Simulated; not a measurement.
Ga2O3:

```
CELL_PARAMETERS angstrom
2.31792 1.25813 4.47427
-2.55099 1.42870 4.54915
0.03118 -3.00436 4.61371
ATOMIC_POSITIONS crystal
Ga 0.35532 0.35765 0.35486
Ga 0.14258 0.14427 0.14809
Ga 0.64685 0.64193 0.64522
Ga 0.85929 0.85231 0.85450
O 0.55159 0.94818 0.25058
O 0.24989 0.55250 0.94857
O 0.94469 0.25449 0.54970
O 0.44761 0.05485 0.74695
O 0.74922 0.44350 0.05594
O 0.05295 0.75033 0.44558
```

```yaml
Program: an electronic-structure code
Task: relaxation of cell and atoms
Functional: RPBE
Potentials_or_basis: built-in PAW
Cutoff: "420 eV (not typed: the program's choice for these potentials)"
k_mesh: 7 × 7 × 6
Occupations: fermi-dirac, width 0.05 eV
Spin: no spin polarisation
```

At the start: volume 9.60 Å³/atom.

Problem. Where does the relaxation end?

Solution. It ends after 11 steps and the volume is 10.32 Å³/atom (+7.5 %); space group R-3c (No. 167, to 0.05 Å).

The path:
```
step  energy change (eV)  largest force (eV/Å)  volume (Å³)
   1              0.0000                1.0034        96.04
   2             -0.5654                0.5684        99.93
   3             -0.6893                0.0414       103.09
   4             -0.6925                0.0033       102.72
   5             -0.6926                0.0007       102.71
   6             -0.7595                0.0099       102.71
   7             -0.7611                0.0030       103.18
   8             -0.7610                0.0004       103.21
   9             -0.7634                0.0005       103.21
  10             -0.7634                0.0001       103.21
  11             -0.7634                0.0001       103.21
```

Final structure:
```cif
data_structure
_symmetry_space_group_name_H-M 'P 1'
_symmetry_Int_Tables_number 1
_cell_length_a 5.4484
_cell_length_b 5.4485
_cell_length_c 5.4486
_cell_angle_alpha 55.792
_cell_angle_beta 55.791
_cell_angle_gamma 55.793
_cell_volume 103.21
loop_
_atom_site_label
_atom_site_type_symbol
_atom_site_fract_x
_atom_site_fract_y
_atom_site_fract_z
_atom_site_occupancy
Ga1 Ga 0.35571 0.35571 0.35572 1
Ga2 Ga 0.14429 0.14429 0.14429 1
Ga3 Ga 0.64429 0.64429 0.64428 1
Ga4 Ga 0.85571 0.85571 0.85571 1
O1 O 0.55339 0.94662 0.25000 1
O2 O 0.25000 0.55339 0.94661 1
O3 O 0.94661 0.25000 0.55339 1
O4 O 0.44661 0.05339 0.75000 1
O5 O 0.75000 0.44662 0.05339 1
O6 O 0.05339 0.75000 0.44661 1
```

Caveat: the plane-wave basis is chosen anew once the cell has moved, so the energies of steps on either side of that aren't comparable; the pressure holds a Pulay correction of +0.7 GPa for the finite cutoff; the PAW data sets come from PBE, with cores solved anew for the run's functional, which leaves a small shift of forces and pressure.

Run time: the RPBE cell relaxation behind this (10 atoms in its input) needed 4.3 min (wall time) on 4 threads of Arm Neoverse V2, with a peak memory of 0.87 GiB. Command: `dft run input.yaml --threads 4 --pin off --max-ram 11264MiB --backend cpu --events-out ev --progress --plain --runs-dir out`. The host was shared, so the time is rough. The program was a development build.
